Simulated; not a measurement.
# Energy ranking of ScCu structures

Theory: DFT PBE, scalar-relativistic, plane waves, PAW. All cells share a 420 eV cutoff and Γ-centred k meshes spaced at most about 0.3 Å⁻¹ (about 0.25 or finer for metals, 2π included). No spin polarisation.

The zero of energy is the elements' standard structures at the same level; no fitted shifts are applied.

Temperature and zero-point effects are left out. The comparison covers the computed candidates alone. For metals, differences of a few meV/atom aren't resolved.

Invented guesses and database cells were relaxed alike, and ends that match in structure were merged. ΔE counts from the first row. Coordination counts all near atoms (those within 1.25 times the shortest distance at each site; a plus sign parts nearer from farther groups). The ends were matched against large subsets of the Crystallography Open Database and the Materials Project, so a missing match doesn't prove that a structure is unreported.

| # | reached from | type and space group | atoms | Å³/atom | coordination | ΔE (meV/atom) | gap on mesh (eV) | in databases | checks |
| --- | --- | --- | --- | --- | --- | --- | --- | --- | --- |
| 1 | a cell as deposited in COD | caesium chloride, Pm-3m (No. 221) | 2 | 17.3 | Sc 8+6, Cu 8+6 | 0 | 0.00 | COD | no imaginary mode at Γ (other wave vectors untested) |
| 2 | random cell | P-6m2 (No. 187) | 4 | 19.6 | Sc 3+7, Cu 1+3 | 604 | 0.00 | no match | - |
| 3 | CoSn type (P6/mmm) | CoSn, P6/mmm (No. 191) | 6 | 22.5 | Sc 4+6, Cu 6 | 656 | 0.00 | no match | - |
| 4 | wurtzite type (P6_3mc), changed on relaxing | P6_3/mmc (No. 194) | 4 | 23.4 | Sc 5, Cu 5 | 662 | 0.00 | no match | - |
| 5 | CdTe type (F-43m) | zinc blende, F-43m (No. 216) | 2 | 25.1 | Sc 4, Cu 4 | 898 | 0.00 | no match | - |
| 6 | random cell | P6/mmm (No. 191) | 4 | 24.0 | Sc 5, Cu 5 | 1442 | 0.00 | no match | - |

The lowest: Space group Pm-3m (No. 221), cubic, a = 3.259 Å. Around Sc lie 8 Cu at 2.82 Å and 6 Sc at 3.26 Å; Cu has 8 Sc at 2.82 Å and 6 Cu at 3.26 Å. Its energy over the elements is −0.29 eV/atom. It is a structure that the Crystallography Open Database (COD) lists.

```
Sc Cu
1.0
     3.25866    0.00000    0.00000
     0.00000    3.25866    0.00000
     0.00000    0.00000    3.25866
Sc Cu
1 1
Direct
  0.50000 0.50000 0.50000
  0.00000 0.00000 0.00000
```

The second: Space group P-6m2 (No. 187), hexagonal, a = 3.081 Å, c = 9.541 Å. Around Sc lie 3 Cu at 2.70 Å and 7 Sc at 3.03–3.08 Å; Cu is surrounded by 1 Cu at 2.44 Å, 3 Sc at 2.70 Å and 6 Cu at 3.08 Å. Counting all near atoms, the first has Sc 8+6, Cu 8+6 and the second has Sc 3+7, Cu 1+3. Cells relaxed within their symmetry can be saddle points. Some candidate types were left out of the draw beforehand, so a known form may be missing.
